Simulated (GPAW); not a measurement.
Crystal: NiO.

```xyz
2
Lattice="0.0000 2.0859 2.0859 2.0859 0.0000 2.0859 2.0859 2.0859 0.0000" Properties=species:S:1:pos:R:3 pbc="T T T"
Ni    0.0000    0.0000    0.0000
O     2.0859    2.0859    2.0859
```

```yaml
Program: GPAW 26.7.0
Task: relaxation of cell and atoms
Functional: PBEsol
Potentials_or_basis: PAW data sets generated in the run's folder for this functional
Cutoff: 800 eV
Basis: pw
k_mesh: 9 × 9 × 9
Occupations: fermi-dirac, width 0.05 eV
Spin: collinear spin, ferromagnetic start
Starting_moments: "[1.0, 0.0] μB"
```

At the start: pressure -4.5 GPa; volume 9.08 Å³/atom.

**Question.** Where does the relaxation end?

**Answer.** Over 4 steps the energy falls by 3.5 meV/atom and the volume is 8.87 Å³/atom (-2.3 %); space group Fm-3m (No. 225, to 0.05 Å); moment 1.09 μB per cell.

The path:
```
step  energy change (eV)  largest force (eV/Å)  pressure (GPa)  volume (Å³)
   1              0.0000                0.0000           -4.49        18.15
   2             -0.0028                0.0000           -3.65        18.05
   3             -0.0067                0.0000            1.04        17.64
   4             -0.0069                0.0000           -0.06        17.73
```

Final structure:
```yaml
crystal:
  lattice:
    - [0.00000, 2.06967, 2.06967]
    - [2.06967, 0.00000, 2.06967]
    - [2.06967, 2.06967, 0.00000]
  atoms:
    - { symbol: Ni, position: [0.00000, 0.00000, 0.00000] }
    - { symbol: O, position: [0.50000, 0.50000, 0.50000] }
```

Caveat: each step starts from the last one's moments, so a moment once lost doesn't come back; the stock nickel data set gives pressures a few GPa off other programs; the real-space grid changes only in steps as the cell moves; a cell with one magnetic atom can't hold antiferromagnetic order, which such compounds often take.

The PBEsol cell relaxation behind this (2 atoms in its input) took 1.7 min of wall time on one thread of Arm Neoverse V2. The host was shared with other jobs, which can slow a run.
